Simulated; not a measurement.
Level of theory: DFT PBE, scalar-relativistic, plane waves, PAW. All cells share a 420 eV cutoff and Γ-centred k meshes spaced at most 0.3 Å⁻¹ (0.19 for metals, 2π included).

Temperature and zero-point effects are left out. Larger cells and other orderings weren't all tried, so the list isn't exhaustive. No run is spin-polarised.

Which is lower for Na₂S, the fluorite or the Ni2In structure, and by how much?

The fluorite structure, by 103 meV/atom. It takes 23.6 Å³/atom against 20.8.

Which is lower for Na₂S, the cotunnite or the Ni2In structure, and by how much?

The cotunnite structure, by 64 meV/atom. It takes 21.7 Å³/atom against 20.8.

Which is lower for Na₂S, the cotunnite or the fluorite structure, and by how much?

The fluorite structure, by 39 meV/atom. It takes 23.6 Å³/atom against 21.7.

Cost: 12 of the runs behind this (PBE cell relaxation) took 0.78 s to 2.8 min of wall time each (median 8.7 s), on 1 to 4 threads of various Arm Neoverse and Intel Xeon processors (where recorded). Some shared hosts; development build.
